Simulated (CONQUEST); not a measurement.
LaN:

```xyz
4
Lattice="3.7561 0.0000 0.0000 0.0000 4.4585 0.0000 0.0000 0.0000 4.4585" Properties=species:S:1:pos:R:3 pbc="T T T"
La    2.7739    2.2292    0.0000
La    0.9822    0.0000    2.2292
N     0.0000    0.0000    0.0000
N     0.0000    2.2292    2.2292
```

The cell comes from a database or a generator and needn't be the stable form of this composition.

```yaml
Program: CONQUEST 1.3
Task: single point
Functional: PBEsol
Potentials_or_basis: PseudoDojo NC PBEsol, DZP, grid cutoff 150 Ha
k_mesh: 7 × 6 × 6
Occupations: fermi-dirac, width 0.05 eV
Spin: no spin polarisation
```

On this cell: pressure -2.4 GPa; largest force 0.016 eV/Å; band gap on the k mesh 1.57 eV, indirect (least direct gap 1.84 eV).

The same run follows on a disturbed copy (atoms moved at random, drawn with an rms of 0.05 Å):

```
La N
1.0
     3.75611    0.00000    0.00000
     0.00000    4.45848    0.00000
     0.00000    0.00000    4.45848
La N
2 2
Direct
  0.73034 0.51356 0.00248
  0.26197 0.00107 0.50888
  0.00886 0.00734 0.99768
  0.01538 0.48847 0.50547
```

**Question.** What does the disturbed cell give?

**Answer.** The energy moves by +15.5 meV/atom; pressure -3.1 GPa; largest force 0.687 eV/Å; band gap on the k mesh 1.57 eV, indirect (least direct gap 1.81 eV).

Forces on the atoms (eV/Å):
```
La   0.452 -0.479  0.079
La   0.213  0.172 -0.229
N   -0.312 -0.286  0.226
N   -0.373  0.575 -0.057
```

Stress tensor (GPa, compression positive):
```
-3.28  0.55 -0.50
 0.55 -2.60 -0.12
-0.50 -0.12 -3.26
```

Caveats: spin-orbit coupling is left out, which moves the levels of the heavy elements; an odd mesh through Γ misses points on the zone boundary, where band edges often lie; the basis of atomic orbitals isn't converged, which shifts pressures, moduli and gaps.

Cost: of two timed runs behind this (PBEsol single point), the shorter took 2.3 min of wall time and the longer 2.8 min, on one thread of Intel Xeon 6975P-C (Granite Rapids). Launch command: `OMP_NUM_THREADS=1 Conquest`. The hosts were shared with other jobs.
